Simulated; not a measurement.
**CaCN2: further runs on the relaxed cell**

This session takes CaCN2 and sets out to compare with the cell as listed and compute the optical spectrum.

Computed with an electronic-structure code (DFT PBE+D3(BJ), scalar-relativistic, plane waves, PAW, unless a step's input says otherwise).

1 further run of the same task is left out (set aside as unsound or not needed).

**1. Starting point**

Symmetry: R-3m, No. 166, trigonal system. The conventional cell has a = 3.681 Å, b = 3.681 Å, c = 14.959 Å, α = 90.00°, β = 90.00°, γ = 120.00°. Ca (site symmetry -3m) is surrounded by 6 N at 2.47 Å. C (site symmetry -3m) is surrounded by 2 N at 1.24 Å. N (site symmetry 3m) has 1 C at 1.24 Å as nearest neighbours.

Structure file:

```
CELL_PARAMETERS angstrom
1.84038 1.06255 4.98632
-1.84038 1.06255 4.98632
0.00000 -2.12509 4.98632
ATOMIC_POSITIONS crystal
Ca 0.00000 0.00000 0.00000
C 0.50000 0.50000 0.50000
N 0.58258 0.58258 0.58258
N 0.41742 0.41742 0.41742
```

It is the result of an earlier relaxation at this level (volume 14.63 Å³/atom; gap on the mesh: 3.71 eV).

**2. The cell as listed, for comparison**

Contents of input.yaml:

```yaml
crystal:
  lattice:
    - [1.9072087582, 1.10112749, 4.6110923872]
    - [-1.9072087582, 1.10112749, 4.6110923872]
    - [0.0, -2.2022549799, 4.6110923872]
  atoms:
    - { symbol: Ca, position: [0.0, 0.0, 0.0] }
    - { symbol: C, position: [0.5, 0.5, 0.5] }
    - { symbol: "N", position: [0.63, 0.63, 0.63] }
    - { symbol: "N", position: [0.37, 0.37, 0.37] }
basis:
  ecutwfc: 420
kpoints:
  mp_grid: { grid: [9, 9, 9] }
hamiltonian:
  xc: pbe
  dispersion: d3bj
scf:
  occupations: { method: gaussian, width: 0.02 }
output:
  forces: true
  stress: true
  eigenvalues: true
  populations: true
  write_density: true
  write_potential: true
  elf: true
  volumetric_format: npy
```

The run is started by

```sh
$ dft run input.yaml --threads 1 --pin off --max-ram 2560MiB --backend cpu --events-out ev --progress --plain --runs-dir out
```

Output, cut to the lines that bear on the results:

```text
[...]
SCF converged after 8 iterations
Free energy (F): -2829.940618 eV
[...]
E sigma→0 (E₀):  -2829.940580 eV
Entropy (-TS):   -0.000077 eV (-0.019 meV/atom)
Fermi energy:    5.628382 eV
[...]
--- Forces (eV/Å), atoms counted from 1 ---
  atom   1  Ca    -0.00000000     0.00000000     0.00000000
  atom   2  C      0.00000000    -0.00000000     0.00000000
  atom   3  N     -0.00000000    -0.00000000    -9.09007181
  atom   4  N      0.00000000     0.00000000     9.09007181
[...]
--- Stress (GPa, compression-positive) ---
       23.745114       0.000000      -0.000000
        0.000000      23.745114      -0.000000
       -0.000000      -0.000000     -59.555667
  P = ⅓ Tr σ = -4.0218 GPa (-40.218 kbar)
--- Band table (eV; the first three rows and the last of 85) ---
  k-point 0: bands = ["-32.9841", "-14.2477", "-14.0727", "-14.0727", "-9.8726", "-6.9520", "-3.4488", "1.7725", "1.7933", "1.7933", "4.1064", "4.1064", "6.2481", "7.8209", "7.8209", "10.1638"]
[...]
--- Löwdin populations: 4 sites ---
  site symbol       q [e]
     0     Ca      8.2553
     1      C      4.1326
     2      N      5.6781
     3      N      5.6781
  spilling = 0.010666 (of n_electrons = 24.000000)
```

Run time: 5 s. Hardware: 1 thread of Arm Neoverse V2, shared host; peak memory 0.36 GiB.

Site by site:

| atom | Löwdin electrons |
| --- | --- |
| Ca1 | 8.26 |
| C2 | 4.13 |
| N3 | 5.68 |
| N4 | 5.68 |

The Löwdin counts miss 0.26 of the 24 electrons, which the atomic orbitals do not span, so they are no charges.

The maps below are laid out on this run's own conventional cell (a, b, c = 3.814, 3.814, 13.833 Å).

Density in a lattice plane of the grid's cell (edges 3.81 and 13.83 Å, at 0.000 of the third edge), which holds Ca and C and N.

Ten even steps from ' ' (0.01 e/Å³) to '@' (6.93 e/Å³):
```
::          
            
            
            
            
            
==..      ..
::..      ..
..          
::..      ..
..          
::..      ..
==..      ..
            
            
            
            
            
::          
@@--      --
```
Columns run along the first of these edges and rows up along the second, over one cell in 6 and 20 even steps from the bottom left corner. Atoms in the plane (fractional): Ca at (0.00, 0.00), C at (1.00, 0.50), N at (1.00, 0.63), N at (0.00, 0.37).

ELF in the same plane.

Ten even steps from '0' (0.01) to '9' (0.84):
```
951415
002320
005750
004640
002320
621112
490009
482028
873037
095059
873037
482028
490009
621112
002320
004640
005750
002320
951415
890109
```
Columns run along the first of these edges and rows up along the second, over one cell in 6 and 20 even steps from the bottom left corner. Atoms in the plane (fractional): Ca at (0.00, 0.00), C at (1.00, 0.50), N at (1.00, 0.63), N at (0.00, 0.37).

Both are smooth fields of the valence electrons: close to the nuclei they are not physical.

Maxima of ELF outside the ion cores: 0.88 in the shell around N, 0.6 Å from N; 0.81 beside C, off the lines to its neighbours, 0.7 Å from C; 0.77 in the shell around C, 0.6 Å from C.

**3. Variant: starting moments, occupations.method cold, occupations.width 0.1, scf.algorithm density_mixing, spin_polarized true**

Contents of input.yaml:

```yaml
crystal:
  lattice:
    - [1.9072087582, 1.10112749, 4.6110923872]
    - [-1.9072087582, 1.10112749, 4.6110923872]
    - [0.0, -2.2022549799, 4.6110923872]
  atoms:
    - { symbol: Ca, position: [0.0, 0.0, 0.0], spin: 2.0 }
    - { symbol: C, position: [0.5, 0.5, 0.5], spin: -2.0 }
    - { symbol: "N", position: [0.63, 0.63, 0.63], spin: 0.5 }
    - { symbol: "N", position: [0.37, 0.37, 0.37], spin: -1.0 }
basis:
  ecutwfc: 420
kpoints:
  mp_grid: { grid: [9, 9, 9] }
hamiltonian:
  xc: pbe
  dispersion: d3bj
scf:
  occupations: { method: cold, width: 0.1 }
  algorithm: density_mixing
output:
  forces: true
  eigenvalues: true
  stress: true
magnetization:
  spin_polarized: true
```

The run is started by

```sh
$ dft run input.yaml --threads 1 --pin off --max-ram 2560MiB --backend cpu --events-out ev --progress --plain --runs-dir out
```

Output, cut to the lines that bear on the results:

```text
Warning: RAYON_NUM_THREADS=1 ignored (pool sized by the plan → 1); use --threads N
[...]
Pseudopotentials: kind: paw
Pseudopotential: Ca, paw, valence charge 10, recommended cutoff 420 eV (normal), Ca.paw
Pseudopotential: C, paw, valence charge 4, recommended cutoff 420 eV (normal), C.paw
Pseudopotential: N, paw, valence charge 5, recommended cutoff 420 eV (normal), N.paw
Functional definition: PBE
[...]
Crystal: 4 atoms, lattice volume = 58.102 Å³
Basis set: ecut = 420 eV, 1137 PW (Γ), exchange–correlation on 72×72×72 points (8 copies of the dense FFT grid, shifted against one another)
Bands: 19, of which v1, the nominal top of the filled ones, is band 12 counted from 1 (11 counted from 0)
[...]
WARN: dispersion: an atom stands within reach of a switch of its C6 between two reference coordination numbers of its element: through that C6 alone, e_disp changes by 0.025 eV or more while the distances to its neighbours run over a stretch of 0.05 Å that contains this geometry (sites [...]
WARN: the starting moments were not kept: the SCF closed with an absolute magnetisation of 1.3e-5 μB, where they sum to 5.5 μB in size (4 sites). That is at most 0.1 of that sum. Measured as dr2_m measures the in/out step, that magnetisation stands 4.0e-11 eV from none, at or under the [...]
--- Forces (eV/Å), atoms counted from 1 ---
  atom   1  Ca    -0.00000000     0.00000000     0.00001771
  atom   2  C      0.00000000     0.00000000     0.00000113
  atom   3  N      0.00000000    -0.00000000    -9.06822726
  atom   4  N     -0.00000000     0.00000000     9.06823163
[...]
--- Stress (GPa, compression-positive) ---
       23.678219       0.000000       0.000000
        0.000000      23.678219      -0.000000
        0.000000      -0.000000     -59.473439
  P = ⅓ Tr σ = -4.0390 GPa (-40.390 kbar)
--- Band table (eV; the first three rows and the last of 170) ---
  k-point 0 ↑: bands = ["-32.9848", "-14.2481", "-14.0737", "-14.0737", "-9.8744", "-6.9543", "-3.4489", "1.7713", "1.7912", "1.7912", "4.1058", "4.1058", "6.2462", "7.8200", "7.8200", "10.1634", "11.4503", "11.4503", "12.3305"]
[...]
```

It took 30 s on 1 thread of Arm Neoverse V2, shared host; peak memory 0.47 GiB.

| run | ending | energy change | pressure (GPa) | gap (eV) | force (eV/Å) | cycles | time |
| --- | --- | --- | --- | --- | --- | --- | --- |
| step 2 | converged | 0 | -4.0 | 0.03 | 9.09 | 8 | 5 s |
| variant | converged | 0.0 meV/atom (σ→0) | -4.0 | 0.04 | 9.07 | 19 | 30 s |

Changing the spin polarisation, smearing and solver moves the energy by 0.0 meV/atom (σ→0 values), and the largest force goes from 9.09 to 9.07 eV/Å.

**4. Atoms relaxed in the listed cell**

Changes to input.yaml since step 2:

```diff
@@ -23,6 +23,5 @@
   eigenvalues: true
-  populations: true
-  write_density: true
-  write_potential: true
-  elf: true
-  volumetric_format: npy
+relax:
+  adjacent_minimum: "off"
+  f_tol: 0.01
+  max_steps: 40
```

The run is started by

```sh
$ dft run input.yaml --threads 1 --pin off --max-ram 2560MiB --backend cpu --events-out ev --progress --plain --runs-dir out
```

Output, cut to the lines that bear on the results:

```text
Warning: output.stress: scf.convergence.dr2_threshold = 1e-7 eV (the SCF's general default) is looser than the 4e-10 eV advised for a printed stress (1e-10 eV for each atom of the cell: 4). What an SCF threshold leaves in a stress goes as its square root, and in the free energy as the [...]
Warning: RAYON_NUM_THREADS=1 ignored (pool sized by the plan → 1); use --threads N
[...]
[... 5 set-up lines as earlier in the session ...]
[...]
WARN: dispersion: an atom stands within reach of a switch of its C6 between two reference coordination numbers of its element: through that C6 alone, e_disp changes by 0.025 eV or more while the distances to its neighbours run over a stretch of 0.05 Å that contains this geometry (sites [...]
        0.000000       0.000000       8.261387
  P = ⅓ Tr σ = 1.9407 GPa (19.407 kbar)
--- Band table (eV; the first three rows and the last of 85) ---
  k-point 0: bands = ["-33.8315", "-15.0756", "-14.7580", "-14.7580", "-12.8672", "-10.5366", "-1.5101", "0.8891", "0.8891", "1.7647", "3.5697", "3.5697", "8.0771", "10.8528", "10.8528", "11.9070"]
[...]
--- Relaxed structure (7 steps of the walk, 7 accepted, 0 SCFs on fresh bases) ---
  F+E_penalty+E_count = -2839.83800163 eV   max|allowed force component| = 4.178e-3 eV/Å
  atoms:
    - { symbol: Ca, position: [5.016088250707035e-19, 5.016088250707036e-19, 5.016088250706294e-19] }
    - { symbol: C, position: [0.5, 0.5, 0.49999999999999994] }
    - { symbol: N, position: [0.5889883653032401, 0.5889883653032401, 0.5889883653032398] }
    - { symbol: N, position: [0.4110116346967599, 0.4110116346967599, 0.4110116346967599] }
```

It took 25 s on 1 thread of Arm Neoverse V2, shared host; peak memory 0.39 GiB.

Step by step:

```csv
step,energy from step 1 (eV/cell),largest force component (eV/Å)
1,0.0000,9.0897
2,-3.9302,10.7282
3,-7.8716,9.1894
4,-9.8826,1.1714
5,-9.8969,0.2054
6,-9.8974,0.0051
7,-9.8974,0.0042
```

Step 1 is the start.

(Part 1 of 3 ends here.)
